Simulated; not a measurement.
# NbRh (P4/mmm) in the unnamed code: further runs

One crystal, NbRh, is run at these levels: HSE06, HSE03; tasks: band structure.

All numbers are computed with the unnamed code; they aren't measurements. Logs are shortened: lines on timing, memory, paths and dates and some standing lists are left out, and cuts for length are marked.

## 1. Starting point

The structure is tetragonal, space group P4/mmm (No. 123). The conventional cell has a = 2.842 Å, b = 2.842 Å, c = 3.809 Å, α = 90.00°, β = 90.00°, γ = 90.00°. Around Rh (site symmetry 4/mmm) lie 8 Nb at 2.77 Å and 4 Rh at 2.84 Å. Nb (site symmetry 4/mmm) is surrounded by 8 Rh at 2.77 Å and 4 Nb at 2.84 Å.

## 2. Band structure, HSE06

Input file input:

```
crystal:
  lattice:
    - [2.842, 0.0, 0.0]
    - [0.0, 2.842, 0.0]
    - [0.0, 0.0, 3.809]
  atoms:
    - { symbol: Rh, position: [0.5, 0.5, 0.5] }
    - { symbol: Nb, position: [0.0, 0.0, 0.0] }
hamiltonian:
  xc: hse06
  pseudopotentials: { kind: paw }
kpoints:
  mp_grid: { grid: [5, 5, 4] }
  band_path:
    path:
      - [[0.0, 0.0, 0.0], [0.0, 0.5, 0.0], [0.5, 0.5, 0.0], [0.0, 0.0, 0.0], [0.0, 0.0, 0.5], [0.0, 0.5, 0.5], [0.5, 0.5, 0.5], [0.0, 0.0, 0.5]]
      - [[0.0, 0.5, 0.0], [0.0, 0.5, 0.5]]
      - [[0.5, 0.5, 0.0], [0.5, 0.5, 0.5]]
    npoints: 4
scf:
  occupations: { method: fermi_dirac, width: 0.05 }
  n_extra_bands: 6
output:
  forces: true
  stress: true
  eigenvalues: true
  fatbands: false
```

Potentials or basis: unnamed-code PAW.

Output:

```text
Warning: output.stress: scf.convergence.dr2_threshold = 1e-7 eV (the SCF's general default) is looser than the 2e-10 eV advised for a printed stress (1e-10 eV for each atom of the cell: 2). What an SCF threshold leaves in a stress goes as its square root, and in the free energy as the threshold itself, and one threshold admits the most on a small cell: of the crystals measured, under no hybrid functional and no lock of the moments, on runs that ended without the residual-converged pass, on stresses that held no estimate of that error, the worst erred by over 100 MPa in a component at 1e-7 eV an atom and by under 5 at 1e-10. Set scf.convergence.dr2_threshold to 2e-10 eV or tighter. The threshold is an SCF's pass mark: one that does not reach it within its budget of iterations ends unconverged, or closes short of it on a stop that the run arms, and scf.convergence.dr2_threshold's page says what that costs each kind of run
Warning: output.stress: scf.exx.energy_threshold = 1e-6 eV is looser than the 2e-8 eV advised for a stress under a hybrid functional (1e-8 eV for each atom of the cell: 2). Every SCF of the exchange loop can meet its threshold on dr2 while the loop round them stops early: no threshold on dr2 bounds what that leaves in the stress. Set scf.exx.energy_threshold to 2e-8 eV or tighter. The threshold is the loop's pass mark: a loop that does not reach it within its budget of cycles ends unconverged, and scf.exx.energy_threshold's page has the law
scf.n_extra_bands = 6 over 15 filled bands (N_el = 30.0): the run solves 21 bands
GPUs: using 1 of 1 available (devices: 1).
Engine: dft, x86_64-unknown-linux-gnu
Pseudopotentials: kind: paw
Pseudopotential: Rh, paw, valence charge 17, recommended cutoff 420 eV (normal), Rh.paw
Pseudopotential: Nb, paw, valence charge 13, recommended cutoff 420 eV (normal), Nb.paw
Functional definition: HSE06
  parameter a = 0.25
  parameter omega = 0.11/bohr
  exchange = pbe_x - a*pbe_x_sr(omega) + a*exact_x_sr(omega)
  correlation = pbe_c
device memory: the entry about to start is reckoned to put 0.5 GiB on a device that reports 65.5 GiB free (of which the cap on the GPU budget leaves the run 18.0 GiB)
GPU FFT provider: cuFFT
GPU libraries: cuBLAS 13.8.2, cuFFT 12.4.0, cuSOLVER 12.3.4
Crystal: 2 atoms, lattice volume = 30.765 Å³
Basis set: ecut = 420 eV, 617 PW (Γ), exchange–correlation on 40×40×54 points (8 copies of the dense FFT grid, shifted against one another)
Bands: 21, of which v1, the nominal top of the filled ones, is band 15 counted from 1 (14 counted from 0)
Symmetry: 16 space group operations
Space group: P4/mmm (ITA 123), of the structure as read, at distance tolerance 3.1e-5 Å
k-points: 18 of 100
Non-local potential: Rh, projectors of the file, l = 0: 3, l = 1: 2, l = 2: 2, l = 3: 1
Non-local potential: Nb, projectors of the file, l = 0: 3, l = 1: 2, l = 2: 2, l = 3: 1
PAW form: soft (Blöchl's): semilocal exchange-correlation on the pseudo side does not see the compensation charge
PAW frozen core: Rh, regenerated for the run's functional, and the local potential with it (the file was generated under x = pbe(κ = 0.804, μ = 0.2195149727645171), c = pbe(β = 0.06672455060314922))
PAW frozen core: Nb, regenerated for the run's functional, and the local potential with it (the file was generated under x = pbe(κ = 0.804, μ = 0.2195149727645171), c = pbe(β = 0.06672455060314922))
PAW one-centre angular grid: Rh, 590 points (default); XC on 64 Gauss nodes
PAW one-centre angular grid: Nb, 590 points (default); XC on 64 Gauss nodes
Initial density: superposition of atomic densities (neutral atoms: chi_scale 0, normalization atom), corrected by the library's trained network
Initial wavefunctions: pseudopotential atomic-orbital guess
GPU buffer pool allocated for 10800 grid points (all kernels)
GPU transforms: local potential and band sums: pruned to the plane-wave sphere, on 20×20×25
Functional: x = pbe(κ = 0.804, μ = 0.2195149727645171), c = pbe(β = 0.06672455060314922), warm-up for x = pbe(κ = 0.804, μ = 0.2195149727645171) + 0.25 (exact − pbe) at short range (hse, ω = 0.20786987370883472 Å⁻¹), c = pbe(β = 0.06672455060314922); HSE06 as pw.x's `hse` composes it (authors' and Libxc's form: `xc: wpbeh`)
SCF iter   1: F=—  HF=-10956.015436 eV  |F-HF|=—  |Δ(HF+E_count)|=         —  Δρ=1.36e-2  dr2=9.02e-2  ethr=1.77e-3  ⟨swp⟩=6.7  Hψ=1473  notcnv=0
preconditioner: auto → none  [insulator: Δε(μ)=0.158 eV  Ē_g=7.465 eV  σ=0.050 eV  W_gap=0.60  n_scr=6 (ndim 8)  ℏωp=25.0 eV  f_vac=0.000  D(μ)=1.37/eV (n_scr^D=14)]
SCF iter   2: F=—  HF=-10956.006964 eV  |F-HF|=—  |Δ(HF+E_count)|=   8.47e-3  Δρ=5.68e-3  dr2=1.45e-2  ethr=3.01e-4  ⟨swp⟩=2.0  Hψ=746  notcnv=0
iter 3 solved again at ethr=3.77e-7 eV; its pass at ethr=4.84e-5 eV (dr2=1.13e-4 eV) is discarded
SCF iter   3: F=—  HF=-10956.005358 eV  |F-HF|=—  |Δ(HF+E_count)|=   1.61e-3  Δρ=6.66e-4  dr2=1.09e-4  ethr=3.77e-7  ⟨swp⟩=3.2  Hψ=1515  notcnv=0  defer=1
[... 18 lines left out ...]
preconditioner: auto → none  [insulator: Δε(μ)=0.220 eV  Ē_g=8.778 eV  σ=0.050 eV  W_gap=0.61  n_scr=6 (ndim 8)  ℏωp=25.0 eV  f_vac=0.000  D(μ)=0.90/eV (n_scr^D=6)]
SCF iter   2: F=—  HF=-10960.318143 eV  |F-HF|=—  |Δ(HF+E_count)|=   2.31e-1  Δρ=6.31e-2  dr2=2.32e0  ethr=1.41e-3  ⟨swp⟩=3.8  Hψ=992  notcnv=0  recentre
SCF iter   3: F=—  HF=-10960.015526 eV  |F-HF|=—  |Δ(HF+E_count)|=   3.03e-1  Δρ=6.91e-3  dr2=2.57e-2  ethr=1.41e-3  ⟨swp⟩=3.1  Hψ=957  notcnv=0
SCF iter   4: F=—  HF=-10960.010388 eV  |F-HF|=—  |Δ(HF+E_count)|=   5.14e-3  Δρ=1.78e-3  dr2=2.37e-3  ethr=7.66e-5  ⟨swp⟩=3.0  Hψ=882  notcnv=0
SCF iter   5: F=—  HF=-10960.019695 eV  |F-HF|=—  |Δ(HF+E_count)|=   9.31e-3  Δρ=2.69e-3  dr2=1.60e-3  ethr=2.51e-6  ⟨swp⟩=3.7  Hψ=965  notcnv=0
SCF iter   6: F=—  HF=-10960.019329 eV  |F-HF|=—  |Δ(HF+E_count)|=   3.66e-4  Δρ=8.61e-4  dr2=3.62e-4  ethr=2.51e-6  ⟨swp⟩=2.9  Hψ=685  notcnv=0
SCF iter   7: F=—  HF=-10960.019276 eV  |F-HF|=—  |Δ(HF+E_count)|=   5.27e-5  Δρ=1.35e-4  dr2=9.86e-5  ethr=8.32e-7  ⟨swp⟩=2.3  Hψ=661  notcnv=0
SCF iter   8: F=—  HF=-10960.019718 eV  |F-HF|=—  |Δ(HF+E_count)|=   4.42e-4  Δρ=5.58e-4  dr2=4.19e-5  ethr=6.75e-9  ⟨swp⟩=4.5  Hψ=1305  notcnv=0
SCF iter   9: F=-10960.019707 eV  HF=-10960.019707 eV  |F-HF|=1.31e-7  |Δ(HF+E_count)|=   1.06e-5  Δρ=3.88e-5  dr2=1.08e-5  ethr=6.75e-9  ⟨swp⟩=3.6  Hψ=941  notcnv=0
SCF 2 stopped early in 9 iterations: F = -10960.019707 eV  dr2 = 1.08e-5
hybrid outer 1: dexx = +1.160e-2 eV, tail = 4.21e-5 eV
GPU FFT provider: cuFFT
GPU libraries: cuBLAS 13.8.2, cuFFT 12.4.0, cuSOLVER 12.3.4
GPU buffer pool allocated for 10800 grid points (all kernels)
GPU transforms: local potential and band sums: pruned to the plane-wave sphere, on 20×20×25
Exchange kernel: α = 0.2500, screened, ω = 0.2079 Å⁻¹, Wigner–Seitz truncation, v(0) = 1023.0197 eV·Å³, q-mesh 5×5×4, nearest image of the exchange supercell L = 14.21 Å, pair-density grid 15×15×18, without the augmentation charges, whose exchange is taken in its separable form by FFT convolution over the k-point mesh (sized by the pseudopotential files, 20×20×27 at the most), smooth part of the exact exchange by density-matrix convolution in up to 1.36 GiB of GPU memory as planned if the GPU has room (build and FFT work areas not counted)
Frozen-core exchange: fock
SCF iter   1: F=—  HF=-10960.019655 eV  |F-HF|=—  |Δ(HF+E_count)|=         —  Δρ=2.34e-4  dr2=8.31e-6  ethr=7.02e-7  ⟨swp⟩=3.2  Hψ=781  notcnv=0
preconditioner: auto → none  [insulator: Δε(μ)=0.319 eV  Ē_g=8.592 eV  σ=0.050 eV  W_gap=0.77  n_scr=6 (ndim 8)  ℏωp=25.0 eV  f_vac=0.000  D(μ)=1.03/eV (n_scr^D=6)]
SCF iter   2: F=—  HF=-10960.019653 eV  |F-HF|=—  |Δ(HF+E_count)|=   1.22e-6  Δρ=4.09e-5  dr2=1.58e-6  ethr=2.06e-8  ⟨swp⟩=2.9  Hψ=684  notcnv=0
SCF iter   3: F=—  HF=-10960.019658 eV  |F-HF|=—  |Δ(HF+E_count)|=   4.52e-6  Δρ=8.42e-5  dr2=1.17e-6  ethr=5.40e-10  ⟨swp⟩=4.2  Hψ=1025  notcnv=0
SCF iter   4: F=—  HF=-10960.019659 eV  |F-HF|=—  |Δ(HF+E_count)|=   5.61e-7  Δρ=4.56e-5  dr2=2.96e-7  ethr=5.40e-10  ⟨swp⟩=3.5  Hψ=788  notcnv=0
SCF iter   5: F=—  HF=-10960.019659 eV  |F-HF|=—  |Δ(HF+E_count)|=   4.61e-8  Δρ=9.28e-6  dr2=3.49e-8  ethr=5.40e-10  ⟨swp⟩=3.4  Hψ=756  notcnv=0
SCF iter   6: F=—  HF=-10960.019659 eV  |F-HF|=—  |Δ(HF+E_count)|=   1.87e-9  Δρ=8.02e-6  dr2=2.60e-8  ethr=1.00e-10  ⟨swp⟩=3.5  Hψ=1003  notcnv=0
SCF iter   7: F=-10960.019659 eV  HF=-10960.019659 eV  |F-HF|=3.96e-9  |Δ(HF+E_count)|=   4.63e-9  Δρ=3.49e-6  dr2=4.75e-9  ethr=8.18e-11  ⟨swp⟩=2.2  Hψ=663  notcnv=0
SCF 3 converged in 7 iterations: F = -10960.019659 eV  dr2 = 4.75e-9
  Residual-converged pass: ⟨swp⟩=3.0  Hψ=686  notcnv=0  max |occ|·‖R‖ = 2.4e-6 eV (tolerance 2.4e-6 eV)  dr2=4.60e-9  dr2_onsite=3.79e-10  max |Δocc| = 1.8e-12
hybrid outer 2: dexx = +9.020e-6 eV, tail = 4.58e-8 eV, Δε = 7.06e-3 eV (about 2.59e-4 eV left of the loop's levels)
device memory: the entry about to start is reckoned to put 0.4 GiB on a device that reports 44.3 GiB free (of which the cap on the GPU budget leaves the run 18.0 GiB)
NSCF: frozen V_eff on 39 k-points, pencils in batches of 32, up to order 96
hybrid SCF converged: 2 outer / 16 inner (+7 warm-up), last move |dexx| = 9.02e-6 eV, tail = 4.58e-8 eV
Stability not checked: this state was not tested for a lower state beside it, because the functional holds exact exchange (a hybrid, or Hartree-Fock), whose exchange loop this test does not read (fock_operator; see scf.lower_state_search)
Free energy (F): -10960.019659 eV
Frozen-core exchange: fock
Harris-Foulkes:  -10960.019659 eV  (|F-HF|=3.96e-9)
Internal energy: -10960.010746 eV  (E = F + TS)
E sigma→0 (E₀):  -10960.015202 eV
Entropy (-TS):   -0.008913 eV (-4.457 meV/atom)
Fermi energy:    20.632028 eV
--- Per-component energies (eV) ---
  E_band       = -214.411996
  E_kinetic    = 970.062725
  E_local      = -2360.244037  (includes V_loc(G=0)·N_el)
  E_nonlocal   = 469.412011
  E_hartree    = 820.313881
  E_xc         = -318.894210
  E_vxc        = -391.240564  (∫ρ·V_xc dr)
  E_exx        = -98.514267  (= α·E_x^exact, valence–valence)
  E_paw        = -6644.405601  (= ΣΔE_a)
  E_vpaw       = -346.005044  (= ΣTr[D̂ρ^β])
  E_aug_tail   = 0.000867  (compensation charges beyond the density's cutoff)
  E_ewald      = -3796.805736
  E_core_change = -0.936379  (= ΣΔE_core)
  E_smearing   = -0.008913  (= −TS)
  E_closure    = 0.000002  (closes the sum)
  Σ components = -10960.019659   (vs F -10960.019659, Δ=0.00e0)
--- Forces (eV/Å), atoms counted from 1 ---
  atom   1  Rh     0.00000000     0.00000000     0.00000000
  atom   2  Nb    -0.00000000    -0.00000000     0.00000000
  max |Σ_I F_I| component: 4.46e-29 eV/Å
--- Stress (GPa, compression-positive) ---
        1.166292       0.000000       0.000000
        0.000000       1.166292       0.000000
        0.000000       0.000000       1.072700
  P = ⅓ Tr σ = 1.1351 GPa (11.351 kbar)
--- Band table (eV; the first three rows and the last of 18) ---
  k-point 0: bands = ["-62.4986", "-38.4696", "-29.0874", "-28.8376", "-28.8376", "-13.0854", "-12.5319", "-12.5319", "12.4043", "14.1182", "14.6161", "17.5759", "17.5759", "19.1569", "19.3186", "22.1167", "25.2533", "25.2533", "25.3373", "25.6357", "33.4296"]
  k-point 1: bands = ["-62.4984", "-38.4720", "-29.0787", "-28.8367", "-28.8367", "-13.1529", "-12.5366", "-12.5366", "13.3896", "14.6718", "15.0353", "17.9152", "17.9152", "18.5298", "19.2430", "20.7703", "23.6664", "23.9538", "23.9538", "25.4321", "35.7481"]
  k-point 2: bands = ["-62.4982", "-38.4745", "-29.0698", "-28.8358", "-28.8358", "-13.2199", "-12.5418", "-12.5418", "14.9672", "15.3922", "15.7217", "17.5081", "18.3600", "18.3600", "18.6540", "19.3330", "22.3190", "22.7977", "22.7977", "25.2278", "37.3873"]
  k-point 17: bands = ["-62.4583", "-38.2410", "-29.0626", "-29.0600", "-29.0400", "-13.4090", "-13.4064", "-12.9516", "15.6813", "16.1950", "16.5696", "17.1160", "17.6929", "17.8990", "18.9782", "21.4295", "23.7854", "25.5134", "29.4692", "29.5065", "31.5204"]
```

Wall time 28 s (1 × NVIDIA H100 80GB HBM3 with 2 threads of AMD EPYC 7R13 (Zen 3), shared host); peak memory 1.6 GiB.

What came out:

```
Free energy            : -10960.0197 eV
Pressure               : 1.1 GPa
Band gap on the k mesh : none (metal or under the smearing width)
```

Levels at the corners of the path, in eV from the Fermi level:
| point | band 11 | band 12 | band 13 | band 14 | band 15 | band 16 | band 17 | band 18 | band 19 | band 20 |
| --- | --- | --- | --- | --- | --- | --- | --- | --- | --- | --- |
| Γ | -6.02 | -3.06 | -3.06 | -1.48 | -1.31 | 1.48 | 4.62 | 4.62 | 4.71 | 5.00 |
| X | -3.90 | -3.64 | -2.68 | -2.03 | -1.97 | -1.65 | 1.50 | 3.04 | 3.15 | 7.87 |
| M | -6.02 | -6.02 | 0.59 | 1.71 | 3.46 | 3.46 | 4.06 | 4.06 | 4.44 | 6.53 |
| Γ | -6.02 | -3.06 | -3.06 | -1.48 | -1.31 | 1.48 | 4.62 | 4.62 | 4.71 | 5.00 |
| Z | -4.91 | -3.12 | -2.27 | -2.27 | -1.98 | -1.30 | 1.69 | 2.17 | 2.17 | 4.60 |
| R | -3.46 | -3.18 | -3.10 | -0.56 | 0.87 | 1.23 | 1.38 | 3.61 | 4.58 | 4.81 |
| A | -4.12 | -4.12 | -2.43 | -2.43 | -1.73 | 0.68 | 3.30 | 6.55 | 9.61 | 11.02 |
| Z | -4.91 | -3.12 | -2.27 | -2.27 | -1.98 | -1.30 | 1.69 | 2.17 | 2.17 | 4.60 |
| X | -3.90 | -3.64 | -2.68 | -2.03 | -1.97 | -1.65 | 1.50 | 3.04 | 3.15 | 7.87 |
| R | -3.46 | -3.18 | -3.10 | -0.56 | 0.87 | 1.23 | 1.38 | 3.61 | 4.58 | 4.81 |
| M | -6.02 | -6.02 | 0.59 | 1.71 | 3.46 | 3.46 | 4.06 | 4.06 | 4.44 | 6.53 |
| A | -4.12 | -4.12 | -2.43 | -2.43 | -1.73 | 0.68 | 3.30 | 6.55 | 9.61 | 11.02 |

Caveat: the k mesh is coarse (spacing up to 0.44 Å⁻¹), so the values aren't converged, least of all with exact exchange; the PAW data sets come from PBE, with cores solved anew for the run's functional, which leaves a small shift of forces and pressure; the thresholds are loose for stress.

(Continued in part 2 of 2.)
